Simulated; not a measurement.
# BeSe: a relaxation

The task is a relaxation on BeSe. The structure is shown as the input types it.

Computed with an electronic-structure code (Kohn-Sham DFT, with the functional, basis and potentials that each input names (as first typed), unless a step's input says otherwise).

1 further run of the same task is left out (set aside as unsound or not needed).

## (1) The starting structure

Symmetry: F-43m, No. 216, cubic system. The conventional cell has a = 5.070 Å, b = 5.070 Å, c = 5.070 Å, α = 90.00°, β = 90.00°, γ = 90.00°. Around Be (site symmetry -43m) lie 4 Se at 2.20 Å. Se (site symmetry -43m) has 4 Be at 2.20 Å as nearest neighbours.

Coordinates:

```
Be Se
1.0
     0.00000    2.53500    2.53500
     2.53500    0.00000    2.53500
     2.53500    2.53500    0.00000
Be Se
1 1
Direct
  0.00000 0.00000 0.00000
  0.75000 0.75000 0.75000
```

## (2) Input and run

input.yaml reads:

```yaml
crystal:
  lattice:
    - [0.0, 2.535, 2.535]
    - [2.535, 0.0, 2.535]
    - [2.535, 2.535, 0.0]
  atoms:
    - { symbol: Be, position: [0.0, 0.0, 0.0] }
    - { symbol: Se, position: [0.75, 0.75, 0.75] }
kpoints:
  mp_grid: { grid: [8, 8, 8] }
scf:
  occupations: { method: fixed }
  max_iter: 60
hamiltonian:
  xc: pbesol
  pseudopotentials: { kind: paw }
  hubbard: { sites: [{ species: Se, l: f, u_eff: 30.0 }] }
relax:
  f_tol: 0.002
  max_steps: 80
  cell: {}
output:
  forces: true
  stress: true
```

On the command line:

```bash
$ dft run input.yaml --threads 1 --pin off --max-ram 2560MiB --backend cpu --events-out ev --progress --plain --runs-dir out
```

Log:

```text
Error: inconsistent input (hamiltonian.hubbard.sites[].l, hamiltonian.hubbard.sites[].shell): the file of Se doesn't list 4f, and it can't be added: PBE doesn't bind the shell 4f of the free atom, whose level lies at +1.12 eV. Type an atom or ion with it (hamiltonian.pseudopotentials.projection_atoms), take another file or name another shell
```

It took 0.15 s on 1 thread of Arm Neoverse V2, shared host; peak memory 0.08 GiB.

## (3) Diagnosis

Nothing was computed: the input was turned down at the start. Its message: «inconsistent input (hamiltonian.hubbard.sites[].l, hamiltonian.hubbard.sites[].shell): the file of Se doesn't list 4f, and it can't be added: PBE doesn't bind the shell 4f of the free atom, whose level lies at +1.12 eV ...»

In the input, hamiltonian.hubbard.sites is [{species: Se, l: f, u_eff: 30.0}]. U was placed on a shell that is absent, full or empty, where it has nothing to correct.

What to do: delete hamiltonian.hubbard.sites.

## (4) Again, with the input mended

Level of this run: DFT, PBEsol, PAW with the program's default frozen-core files, scalar-relativistic; relaxation of cell and atoms.

Besides the cure, the input differs in kpoints.mp_grid, scf.occupations, scf.max_iter, output requests.

input.yaml reads:

```yaml
crystal:
  lattice:
    - [0.0, 2.535, 2.535]
    - [2.535, 0.0, 2.535]
    - [2.535, 2.535, 0.0]
  atoms:
    - { symbol: Be, position: [0.0, 0.0, 0.0] }
    - { symbol: Se, position: [0.75, 0.75, 0.75] }
kpoints:
  mp_grid: { grid: [14, 14, 14] }
scf:
  occupations: { method: fermi_dirac, width: 0.08 }
hamiltonian:
  xc: pbesol
  pseudopotentials: { kind: paw }
relax:
  f_tol: 0.002
  max_steps: 80
  cell: {}
output:
  forces: true
  stress: true
  write_density: true
  write_potential: true
  elf: true
  volumetric_format: npy
```

On the command line:

```bash
$ dft run input.yaml --threads 1 --pin off --max-ram 2560MiB --backend cpu --events-out ev --progress --plain --runs-dir out
```

Excerpt of the output:

```text
[...]
Basis set: ecut = 420 eV, 609 PW (Γ), exchange–correlation on 48×48×48 points (8 copies of the dense FFT grid, shifted against one another)
[...]
k-points: 104 of 2744 (time reversal used)
[...]
SCF iter   1: F=—  HF=-5516.152857 eV  |F-HF|=—  |Δ(HF+E_count)|=         —  Δρ=2.18e-3  dr2=2.18e-3  ethr=1.77e-3  ⟨swp⟩=5.2  Hψ=8027  notcnv=0
preconditioner: auto → none  [insulator: Δε(μ)=2.376 eV  Ē_g=12.362 eV  σ=0.080 eV  W_gap=1.00  n_scr=8 (ndim 8)  ℏωp=18.4 eV  f_vac=0.008  D(μ)=0.00/eV (n_scr^D=0)  ε∞_Penn≈3.2]
SCF iter   2: F=—  HF=-5516.152043 eV  |F-HF|=—  |Δ(HF+E_count)|=   8.14e-4  Δρ=8.68e-4  dr2=3.01e-4  ethr=1.21e-5  ⟨swp⟩=2.1  Hψ=3057  notcnv=0
[...]
relax step   1: F+E_penalty+E_count = -5516.15203941 eV  Δ(F+E_penalty+E_count) = +0.000e0 eV  max|allowed force component| = 1.894e-16 eV/Å  Δτ_max = 0.0000 Å  P = +2.943 GPa  Ω = 32.581 Å³  (6 SCF iters, dr2 threshold 1.00e-7 eV, accepted)
[...]
Basis set: ecut = 420 eV, 645 PW (Γ), exchange–correlation on 48×48×48 points (8 copies of the dense FFT grid, shifted against one another)
[...]
relax step   2: F+E_penalty+E_count = -5516.16162400 eV  Δ(F+E_penalty+E_count) = -9.585e-3 eV  max|allowed force component| = 1.028e-16 eV/Å  Δτ_max = 0.0000 Å  P = +0.668 GPa  Ω = 33.450 Å³  energy of the carried Pulay correction = -7.985e-5 eV  (5 SCF iters
[...]
relax step   3: F+E_penalty+E_count = -5516.16217360 eV  Δ(F+E_penalty+E_count) = -5.496e-4 eV  max|allowed force component| = 7.575e-17 eV/Å  Δτ_max = 0.0000 Å  P = +0.032 GPa  Ω = 33.714 Å³  energy of the carried Pulay correction = -1.037e-4 eV  (4 SCF iters
Basis set: ecut = 420 eV, 645 PW (Γ), exchange–correlation on 50×50×50 points (8 copies of the dense FFT grid, shifted against one another)
[...]
SCF iter   5: F=—  HF=-5516.162283 eV  |F-HF|=—  |Δ(HF+E_count)|=  2.51e-10  Δρ=2.63e-7  dr2=2.06e-11  ethr=1.77e-12  ⟨swp⟩=2.8  Hψ=2248  notcnv=0
SCF iter   6: F=-5516.162283 eV  HF=-5516.162283 eV  |F-HF|=3.64e-12  |Δ(HF+E_count)|=  1.91e-11  Δρ=5.77e-8  dr2=5.56e-13  ethr=1.00e-12  ⟨swp⟩=5.0  Hψ=5146  notcnv=0
[...]
relax step   4: F+E_penalty+E_count = -5516.16228287 eV  Δ(F+E_penalty+E_count) = -1.093e-4 eV  max|allowed force component| = 7.589e-17 eV/Å  Δτ_max = 0.0000 Å  P = +0.034 GPa  Ω = 33.714 Å³  stress off target by 3.37e-2 GPa  SCF on the basis re-selected at t
[...]
SCF converged after 6 iterations
Free energy (F): -5516.162283 eV
[...]
E sigma→0 (E₀):  -5516.162283 eV
Fermi energy:    8.293578 eV
[...]
  P = ⅓ Tr σ = 0.0337 GPa (0.337 kbar)
[...]
--- Relaxed structure (3 steps of the walk, 3 accepted, 1 SCFs on fresh bases) ---
[...]
```

Run time: 15 s. Hardware: 1 thread of Arm Neoverse V2, shared host; peak memory 0.36 GiB.

The maps below are laid out on this run's own conventional cell (a, b, c = 5.128, 5.128, 5.128 Å).

Density in a lattice plane of the grid's cell (edges 5.13 and 5.13 Å, at 0.000 of the third edge), which holds Be.

Ten even steps from ' ' (0.03 e/Å³) to '@' (0.24 e/Å³):
```
--++##%%%%**++--::..          ..::--++**%%%%##++
##%%@@@@@@##**==--::..      ..::--++**##@@@@@@%%
%%%%@@@@@@@@%%**++--::......::--++**%%@@@@@@@@%%
**####%%@@@@@@%%##++==--::--==++##%%@@@@@@%%####
==++**##%%@@@@@@%%##**++==++**##%%@@@@@@%%##**++
::--==++##%%@@@@@@%%####**####%%@@@@@@%%##++==--
....::--++**%%@@@@@@@@%%%%%%@@@@@@@@%%**++--::..
    ..::--++**##@@@@@@%%##%%@@@@@@##**==--::..  
      ..::--++**%%%%##++--++##%%%%**++--::..    
      ..::--==**##%%**::  ::**%%##**==--::..    
      ..::--++**%%%%##++--++##%%%%**++--::..    
    ..::--++**##@@@@@@%%##%%@@@@@@##**==--::..  
....::--++**%%@@@@@@@@%%%%%%@@@@@@@@%%**++--::..
::--==++##%%@@@@@@%%####**####%%@@@@@@%%##++==--
==++**##%%@@@@@@%%##**++==++**##%%@@@@@@%%##**++
**####%%@@@@@@%%##++==--::--==++##%%@@@@@@%%####
%%%%@@@@@@@@%%**++--::......::--++**%%@@@@@@@@%%
##%%@@@@@@##**==--::..      ..::--++**##@@@@@@%%
--++##%%%%**++--::..          ..::--++**%%%%##++
  ::**%%##**==--::..          ..::--==**##%%**::
```
Columns run along the first of these edges and rows up along the second, over one cell in 24 and 20 even steps from the bottom left corner. Atoms in the plane (fractional): Be at (0.00, 0.00), Be at (0.50, 0.50).

ELF in the same plane.

Values, 12 rows by 12 columns:
```
0.03 0.24 0.50 0.38 0.19 0.07 0.03 0.07 0.19 0.38 0.51 0.24
0.28 0.51 0.67 0.61 0.44 0.19 0.08 0.19 0.44 0.61 0.67 0.51
0.21 0.39 0.61 0.65 0.61 0.38 0.21 0.38 0.61 0.65 0.61 0.38
0.08 0.19 0.44 0.61 0.67 0.50 0.28 0.51 0.67 0.61 0.44 0.19
0.03 0.07 0.19 0.39 0.51 0.24 0.04 0.24 0.51 0.38 0.19 0.07
0.01 0.03 0.08 0.21 0.28 0.03 0.00 0.04 0.28 0.21 0.08 0.03
0.03 0.07 0.19 0.38 0.51 0.24 0.03 0.24 0.50 0.38 0.19 0.07
0.08 0.19 0.44 0.61 0.67 0.51 0.28 0.51 0.67 0.61 0.44 0.19
0.21 0.38 0.61 0.65 0.61 0.38 0.21 0.39 0.61 0.65 0.61 0.38
0.28 0.51 0.67 0.61 0.44 0.19 0.08 0.19 0.44 0.61 0.67 0.50
0.04 0.24 0.51 0.38 0.19 0.07 0.03 0.07 0.19 0.39 0.51 0.24
0.00 0.04 0.28 0.21 0.08 0.03 0.01 0.03 0.08 0.21 0.28 0.03
```
Columns run along the first of these edges and rows up along the second, over one cell in 12 and 12 even steps from the bottom left corner. Atoms in the plane (fractional): Be at (0.00, 0.00), Be at (0.50, 0.50).

Both are smooth fields of the valence electrons: close to the nuclei they are not physical.

The highest ELF values outside the cores: 0.90 on the Be–Se line, 1.0 Å from Be.

## (5) Summary of results

```
                           quantity                 value
                          first try               refused
                              cause  U on a missing shell
                         second try             converged
energy (zero set by the potentials)         -5516.1623 eV
                           pressure              0.03 GPa
                    gap on the mesh               2.47 eV
                      largest force            0.000 eV/Å
```

**Reading.** The second try converges.
